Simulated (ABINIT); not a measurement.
Wanted: the native input for an ABINIT 10.8.3 (patched build) run.

```yaml
Task: equation of state
Functional: LDA
Potentials_or_basis: JTH PAW LDA v2.0
Cutoff: 544 eV
k_mesh: 8 × 8 × 8
Occupations: fermi-dirac, width 0.05 eV
Spin: no spin polarisation
Fine-grid_cutoff: 1088.46 eV
```

Crystal: Li2S.

```
CELL_PARAMETERS angstrom
0.00000 2.84450 2.84450
2.84450 0.00000 2.84450
2.84450 2.84450 0.00000
ATOMIC_POSITIONS crystal
S 0.00000 0.00000 0.00000
Li 0.75000 0.75000 0.75000
Li 0.25000 0.25000 0.25000
```

One way to write it, as run:

run.abi

```
# Datasets: one volume each
ndtset 7
getwfk -1
scalecart1 3*0.9795861087
scalecart2 3*0.9864848297
scalecart3 3*0.9932883884
scalecart4 3*1.0000000000
scalecart5 3*1.0066227096
scalecart6 3*1.0131594038
scalecart7 3*1.0196128224

# Pseudopotentials
pp_dirpath "./"
pseudos "S.LDA_PW-JTH.xml, Li.LDA_PW-JTH.xml"

# Structure
acell 4.0227304782 4.0227304782 4.0227304782 Angstrom
rprim
     0.0000000000     0.7071067812     0.7071067812
     0.7071067812     0.0000000000     0.7071067812
     0.7071067812     0.7071067812     0.0000000000
ntypat 2
znucl 16 3
natom 3
typat 1 2 2
xred
     0.0000000000     0.0000000000     0.0000000000
     0.7500000000     0.7500000000     0.7500000000
     0.2500000000     0.2500000000     0.2500000000

# Plane-wave basis
ecut 20.0
pawecutdg 40.0

# k points
kptopt 1
ngkpt 8 8 8
nshiftk 1
shiftk 0.0 0.0 0.0

# Exchange and correlation
ixc 7

# Bands and occupations
nband 10
occopt 3
tsmear 0.05 eV

# SCF cycle
nstep 100
tolvrs 1.0e-9

# Output
iomode 3
prtwf 1
prtden 0
prteig 0
prtebands 0
enunit 1
```

Potentials or basis: JTH PAW LDA v2.0.

Launch:

```console
$ abinit run.abi > log 2>&1
```

Results of the run:

The equilibrium volume is 14.46 Å³/atom (rough: see the caveat). The bulk modulus is 47 GPa (rough).

Caveat: pressures at fixed basis lie under the slope of the energies; the minimum lies near or beyond the end of the volumes run.

Wall time 57 s on 1 thread of Arm Neoverse V1 (shared host), peak memory 0.12 GiB.
